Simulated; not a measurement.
Input of a run:

Contents of input.yaml:

```yaml
crystal:
  lattice:
    - [3.0, 0.0, 0.0]
    - [0.0, 3.0, 0.0]
    - [0.0, 0.0, 3.38]
  atoms:
    - { symbol: Ru, position: [0.5, 0.5, 0.5] }
    - { symbol: Nb, position: [0.0, 0.0, 0.0] }
hamiltonian:
  xc: pbesol
  pseudopotentials: { kind: paw }
kpoints:
  mp_grid: { grid: [9, 9, 8] }
scf:
  occupations: { method: fermi_dirac, width: 0.05 }
output:
  forces: true
  stress: true
  eigenvalues: true
relax:
  f_tol: 0.01
  max_steps: 40
  cell: { stress_tol: 0.05 }
```

Potentials or basis: built-in PAW.

Command:

```sh
$ dft run input.yaml --threads 2 --pin off --max-ram 5632MiB --backend cpu --events-out ev --progress --plain --runs-dir out
```

Task: Predict the relaxed volume.

Result: 15.48 Å³/atom.

Task: Estimate the space group after relaxing (to 0.05 Å).

Result: P4/mmm (No. 123).

Task: Predict the relaxed cell.

Result: a = 3.035 Å, b = 3.035 Å, c = 3.361 Å, α = 90.00°, β = 90.00°, γ = 90.00°.

Task: What does it give for the band gap on the k mesh?

Result: None (metal or under the smearing width).

Final structure:
```
Ru Nb
1.0
     3.03518    0.00000    0.00000
     0.00000    3.03518    0.00000
     0.00000    0.00000    3.36070
Ru Nb
1 1
Direct
  0.50000 0.50000 0.50000
  0.00000 0.00000 0.00000
```

Caveat: the PAW data sets come from PBE, with cores solved anew for the run's functional, which leaves a small shift of forces and pressure. Zero-point motion and thermal expansion aren't in these numbers.

The PBEsol cell relaxation behind this (2 atoms in its input) needed 8.3 s of wall time on 2 threads of Arm Neoverse V2, with a peak memory of 0.34 GiB. The host was shared, so the time is rough. The program was a development build.
